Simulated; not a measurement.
Ti₃O₅: Coordination and O-17 quadrupole coupling

Cell: a Materials Project structure (computed, not necessarily an observed phase).

Space group Cmcm (No. 63); a = 3.7715, b = 9.8281, c = 10.0115 Å.

```csv
site,Wyckoff,site symmetry,x,y,z
Ti1,4c,m2m,0.5000,0.8006,0.2500
Ti3,8f,m..,0.5000,0.1302,0.0581
O7,4c,m2m,0.5000,0.7709,0.7500
O9,8f,m..,0.5000,0.0521,0.8774
O13,8f,m..,0.5000,0.6827,0.4322
```

One atom of each set is listed; the run and its k-mesh use a cell of 16 atoms with edges of 5.26, 5.26, 10.01 Å.

Level of theory: DFT, PBE, plane waves and PAW, scalar-relativistic, 420 eV cutoff, Γ-centred 9×9×3 k-points, Fermi–Dirac smearing 0.05 eV.

Q(O-17) = -25.58 mb.

(1) Rank these O sites by |C_Q|, smallest first.
A. O9: 3 Ti at 1.90–1.96 Å
B. O7: 4 Ti at 2.01–2.15 Å
C. O13: 4 Ti at 1.96–2.23 Å

## Answers

(1) C (0.484 MHz, η = 0.83), A (0.727 MHz, η = 0.95), B (1.34 MHz, η = 0.50).

The largest force is 0.3 eV/Å, so the atoms aren't at the calculated equilibrium and relaxing them would move these values. With no gap above 0.1 eV, as in a metal, the gradients converge slowly in k; expect changes of a tenth or more on a denser mesh. Semilocal functionals can leave a metal where correlation in the d or f shell opens a gap in the real compound, and that would change the values at and beside Ti.

Cost: the run behind this (16 atoms in its input) needed 63 s of wall time on one thread of Arm Neoverse V1. Launch command: `dft run input.yaml --threads 1 --pin off --max-ram 2560MiB --backend cpu --events-out ev --progress --plain --runs-dir out`. The host was shared, and the program was a development build.
